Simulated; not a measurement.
The system is AlNi3.

```xyz
4
Lattice="3.5231 0.0000 0.0000 0.0000 3.5231 0.0000 0.0000 0.0000 3.5231" Properties=species:S:1:pos:R:3 pbc="T T T"
Ni    1.7615    1.7615    0.0000
Ni    1.7615    0.0000    1.7615
Ni    0.0000    1.7615    1.7615
Al    0.0000    0.0000    0.0000
```

The cell is a database's computed one.

Base run:

* Program: an electronic-structure code
* Functional: PBEsol
* Potentials or basis: all-electron LAPW, scalar-relativistic
* Cutoff: 286 eV (chosen from the basis error)
* Basis error allowed: 0.002 eV/atom
* k mesh: 8 × 8 × 8
* Occupations: fermi-dirac, width 0.05 eV
* Spin: collinear spin, ferromagnetic start
* Starting moments: [1.0, 1.0, 1.0, 0.0] μB

Its results: pressure -0.7 GPa; net moment 0.67 μB per cell; site moments Ni +0.24; Al -0.02 μB.

Task: After a change of settings the same cell gave: pressure -7.5 GPa; net moment 0.50 μB per cell; site moments Ni +0.18; Al -0.01 μB. Which change was it?
A. k mesh from 8 × 8 × 8 to 6 × 6 × 6
B. functional from PBEsol to r2SCAN
C. functional from PBEsol to PBE
D. functional from PBEsol to LDA

Result: D.

LDA binds more tightly than PBEsol, so the same cell stands under less pressure.

Time and hardware: 6 timed runs behind this (inputs of 4 atoms) needed 9.6 to 47 s of wall time each (median 31 s), on 4 threads of Arm Neoverse N1 or Intel Xeon at 2.5 GHz (Skylake/Cascade Lake). The hosts were shared with other jobs. The program was a development build.
